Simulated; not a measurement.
**BaBrF under changes of volume**

One of the cells (25.203 Å³/atom); the others are scaled copies at fixed shape and fractional positions:

```xyz
6
Lattice="4.5080 0.0000 0.0000 0.0000 4.5080 0.0000 0.0000 0.0000 7.4410" Properties=species:S:1:pos:R:3 pbc="T T T"
Ba    0.0000    2.2540    6.0190
Ba    2.2540    0.0000    1.4220
Br    0.0000    2.2540    2.6066
Br    2.2540    0.0000    4.8344
F     2.2540    2.2540    0.0000
F     0.0000    0.0000    0.0000
```

```yaml
Program: an electronic-structure code
Functional: PBEsol
Potentials_or_basis: all-electron LAPW, scalar-relativistic
Cutoff: 215 eV (chosen from the basis error)
Basis_error_allowed: 0.001 eV/atom
k_mesh: 6 × 6 × 4
Occupations: fermi-dirac, width 0.05 eV
Spin: no spin polarisation
```

```tsv
volume (Å³/atom)	energy over the lowest point (meV/atom)	pressure (GPa)	gap on the mesh (eV)	largest force (eV/Å)
23.691	?	?	?	?
24.195	0.24	0.6	4.68	0.071
24.699	0.00	-0.4	4.70	0.017
25.203	2.64	-1.3	4.72	0.065
25.707	7.84	-2.0	4.74	0.125
26.211	15.30	-2.7	4.76	0.179
26.715	24.77	-3.3	4.77	0.229
```

Question: What does the run at 23.691 Å³/atom give?

Answer: Energy over the lowest point 3.73 meV/atom; pressure 1.7 GPa; gap on the mesh 4.65 eV; largest force 0.149 eV/Å.

Worked out: A Birch-Murnaghan fit of order 3 (a polynomial in V^(-2/3)) to the other rows has its minimum at 24.48 Å³/atom with B0 = V·E''(V) = 47 GPa and B' = 4.9 at fixed shape and positions, which overstates the stiffness. It gives 3.73 meV/atom at 23.691 Å³/atom, against the run's 3.73, and -dE/dV = 1.7 GPa, against 1.7. A straight line through the other rows of the gap, of slope 0.938 eV per unit of ln V (its deformation potential), extrapolates to 4.66 eV, against the run's 4.65.

Energies are extrapolated to zero smearing.

Caveats: spin-orbit coupling is left out, which moves the levels of the heavy elements.

A mesh can miss the band edges.

Time and hardware: 7 timed runs behind this (PBEsol single point; inputs of 6 atoms) needed 17 to 20 s of wall time each (median 18 s), on 4 threads of AMD EPYC 7R43 (Zen 3). Launch command: `dft run input.yaml --threads 4 --pin off --max-ram 12288MiB --backend cpu --events-out ev --progress --plain --runs-dir out`. The hosts were shared, and the program was a development build.
